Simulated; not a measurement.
## Rh under changes of volume

One of the cells (13.671 Å³/atom); the others are scaled copies at fixed shape and fractional positions:

```xyz
1
Lattice="0.0000 1.8979 1.8979 1.8979 0.0000 1.8979 1.8979 1.8979 0.0000" Properties=species:S:1:pos:R:3 pbc="T T T"
Rh    0.0000    0.0000    0.0000
```

* Program: an electronic-structure code
* Functional: r2SCAN
* Potentials or basis: all-electron LAPW, scalar-relativistic
* Cutoff: 278 eV (chosen from the basis error)
* Basis error allowed: 0.001 eV/atom
* k mesh: 12 × 12 × 12
* Occupations: fermi-dirac, width 0.05 eV
* Spin: no spin polarisation

| volume (Å³/atom) | energy over the lowest point (meV/atom) | pressure (GPa) |
| --- | --- | --- |
| 12.851 | 54.03 | 21.7 |
| 13.125 | 23.96 | 13.9 |
| 13.398 | 6.43 | 7.0 |
| 13.671 | 0.00 | 0.9 |
| 13.945 | 3.37 | -4.5 |
| 14.218 | 15.43 | -9.3 |
| 14.492 | ? | ? |

Problem. What does the run at 14.492 Å³/atom give?

Solution. Energy over the lowest point 35.14 meV/atom; pressure -13.5 GPa.

Worked out: A Birch-Murnaghan fit of order 3 (a polynomial in V^(-2/3)) to the other rows has its minimum at 13.71 Å³/atom with B0 = V·E''(V) = 284 GPa and B' = 5.0. It gives 35.29 meV/atom at 14.492 Å³/atom, against the run's 35.14, and -dE/dV = -13.7 GPa, against -13.5.

Energies are extrapolated to zero smearing.

Cost: 7 timed runs behind this (r2SCAN single point) needed 12 s of wall time each, on one thread of Arm Neoverse N1. Launch command: `dft run input.yaml --threads 1 --pin off --max-ram 3072MiB --backend cpu --events-out ev --progress --plain --runs-dir out`. The hosts were shared with other jobs. The program was a development build.
